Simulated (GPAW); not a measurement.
The system is Zn.

```
CELL_PARAMETERS angstrom
2.67000 0.00000 0.00000
-1.33500 2.31229 0.00000
0.00000 0.00000 4.96600
ATOMIC_POSITIONS crystal
Zn 0.66667 0.33333 0.75000
Zn 0.33333 0.66667 0.25000
```

| Quantity | Value |
| --- | --- |
| Program | GPAW 26.7.0 |
| Task | relaxation of cell and atoms |
| Functional | PBEsol |
| Dispersion | D4 |
| Potentials or basis | PAW data sets generated in the run's folder for this functional |
| Cutoff | 600 eV |
| Basis | pw |
| k mesh | 10 × 10 × 5 |
| Occupations | fermi-dirac, width 0.05 eV |
| Spin | no spin polarisation |

At the start: pressure -7.8 GPa; volume 15.33 Å³/atom.

Task: How do energy, volume and symmetry change on relaxing?

Result: Over 6 steps the energy falls by 39.0 meV/atom and the volume is 13.84 Å³/atom (-9.7 %); space group P6_3/mmc (No. 194, to 0.05 Å).

Step by step:
```
step  energy change (eV)  largest force (eV/Å)  pressure (GPa)  volume (Å³)
   1              0.0000                0.0000           -7.79        30.66
   2             -0.0224                0.0000           -6.79        30.17
   3             -0.0743                0.0000            1.40        27.44
   4             -0.0766                0.0000           -0.29        27.87
   5             -0.0769                0.0000           -0.20        27.84
   6             -0.0779                0.0000            0.10        27.67
```

Final structure:
```yaml
crystal:
  lattice:
    - [2.58589, 0.00000, 0.00000]
    - [-1.29294, 2.23944, 0.00000]
    - [0.00000, 0.00000, 4.77896]
  atoms:
    - { symbol: Zn, position: [0.66667, 0.33333, 0.75000] }
    - { symbol: Zn, position: [0.33333, 0.66667, 0.25000] }
```

Caveat: the real-space grid changes only in steps as the cell moves; pairwise dispersion overbinds metals, which lowers pressure and volume.

The PBEsol+D4 cell relaxation behind this (2 atoms in its input) took 97 s (wall time) on one thread of Arm Neoverse V2. The host was shared with other jobs, which can slow a run.
